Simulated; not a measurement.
**Cu and its substituted relatives**

All numbers below come from an electronic-structure code, DFT r2SCAN, scalar-relativistic, plane waves, PAW. (500 eV cutoff, 18×18×6 k-mesh, Gaussian smearing of 0.10 eV, no spin polarisation)

Reference structure (relaxed):

```
Cu
1.0
     2.52934    0.00000    0.00000
    -1.26467    2.19047    0.00000
     0.00000    0.00000    8.26394
Cu
4
Direct
  0.00000 0.00000 0.00000
  0.33333 0.66667 0.25000
  0.00000 0.00000 0.50000
  0.66667 0.33333 0.75000
```

Each substitution replaces an element on all its sites; cell and atoms are then relaxed within the symmetry of the start. The crystals needn't be the stable forms of their compositions. Mesh and smearing follow each crystal's size and gap, and collinear spin was kept, from parallel moments, in Fe, Co alone; the others ran without spin polarisation.

Energies of formation count from the elements' standard states in the same functional (gases as molecules, bromine and mercury as crystals, carbon as graphite, phosphorus as black phosphorus), at zero temperature and without zero-point motion.

With moments and this functional the run may sit in a state above the lowest one.

(1) Rank these by volume per atom, smallest first.
A. Cu (the start)
B. Fe (Cu→Fe)
C. Co (Cu→Co)
D. K (Cu→K)
E. Ag (Cu→Ag)

(2) Rank them by formation energy in this structure, most negative first. Some lie within 10 meV/atom of each other, which is a tie at this accuracy.
A. Co (Cu→Co)
B. K (Cu→K)
C. Ag (Cu→Ag)
D. Cu (the start)
E. Fe (Cu→Fe)

## Answers

(1) C (10.70 Å³), A (11.45 Å³), B (12.18 Å³), E (17.30 Å³), D (76.85 Å³).

(2) A (-0.014 eV/atom), B (0.000 eV/atom), C (0.004 eV/atom), D (0.005 eV/atom), E (0.131 eV/atom).

Time and hardware: 10 of the runs behind this took 10 s to 6.9 min of wall time each (median 88 s), on one thread of AMD EPYC 9R45 (Zen 5) or Arm Neoverse V2 (where recorded). Launch command of the longest: `dft run input.yaml --threads 1 --pin off --max-ram 2560MiB --backend cpu --events-out ev --progress --plain --runs-dir out`. Some hosts were shared, so the times are rough. The program was a development build.
